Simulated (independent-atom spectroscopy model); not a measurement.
Hf₂Au: microprobe k-ratios

Material: Hf₂Au, density 15.192 g/cm³ (from a cell in the Crystallography Open Database). k-ratios are calculated against notional pure-element standards by Monte Carlo with 8000 tracks; absorption is included, secondary fluorescence is not, and H to Be give no line.

Beam 20 keV at normal incidence, take-off angle 40°.

| line | mass share (%) | k-ratio | k / mass fraction | escaping fraction | mean depth (nm) |
| --- | --- | --- | --- | --- | --- |
| Hf Lα | 64.4 | 0.642 | 1.00 | 0.94 | 140 |
| Au Mα | 35.6 | 0.208 | 0.58 | 0.39 | 190 |

Run: 0.87 s of CPU time on 1 thread of Intel(R) Xeon(R) Processor @ 2.60GHz (shared host), peak memory 0.87 GiB. The time includes the standards where they had not yet been cached.
